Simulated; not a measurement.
Mo2SeS3 (P3m1) from a database structure, relaxed with r2SCAN+rVV10: the symmetry is P3m1 (No. 156, trigonal); a = 3.205 Å, c = 12.596 Å in the conventional setting, 18.67 Å³ an atom. Mo is surrounded by 6 S at 2.41 Å; Mo is surrounded by 3 S at 2.40 Å and 3 Se at 2.52 Å; Se is surrounded by 3 Mo at 2.52 Å; S is surrounded by 3 Mo at 2.41 Å; S is surrounded by 3 Mo at 2.40 Å. The primitive cell holds 6 atoms in 112.04 Å³. Calculated for a static, non-magnetic cell.

Computed values: PBE gives a gap of 0.75 eV and PBE0 (25 % exact exchange) 1.82 eV; one over PBE's mean ε∞ is 0.079. HSE06 (6×6×2) gives a least gap of 1.17 eV and a least direct gap of 1.63 eV.

**What is the density?** The cell holds 2 Mo, 1 Se, 3 S: M = 2×95.950 + 1×78.971 + 3×32.060 = 367.05 u in V = 112.04 Å³. ρ = 1.66054 × M/V = 1.66054 × 367.05/112.04 = 5.440 g/cm³, for the static r2SCAN+rVV10 lattice.

**Taking the gap as linear in the share of unscreened exchange, estimate the gap of the hybrid whose share is 1/ε∞.** The slope is (1.82 − 0.75)/0.25 = 4.28 eV per unit share, so E_g ≈ 0.75 + 4.28 × 0.079 = 1.09 eV. The run with that share gives 1.08 eV (6×6×2 mesh), -0.01 eV from the straight line.

**At what wavelength does absorption set in by HSE06, excitons left aside?** λ = 1239.84 eV nm/E: 1060 nm for the least gap, where it needs phonons and is weak, and 761 nm for direct transitions.

Spin-orbit coupling is left out.

The meshes of the hybrids are coarse, so their gaps aren't converged to the digits shown.

Cost: 8 timed runs behind this (inputs of 6 atoms) needed 5.8 s to 2.6 min of wall time each (median 84 s), on 4 threads of Arm Neoverse V1. Among them: PBE band structure, 9.2 s; HSE06 single point, 83 s; PBE0 single point, 84 s; r2SCAN+rVV10 relaxation, 1.7 min. This isn't a like-for-like benchmark. The hosts were shared with other jobs. The program was a development build.
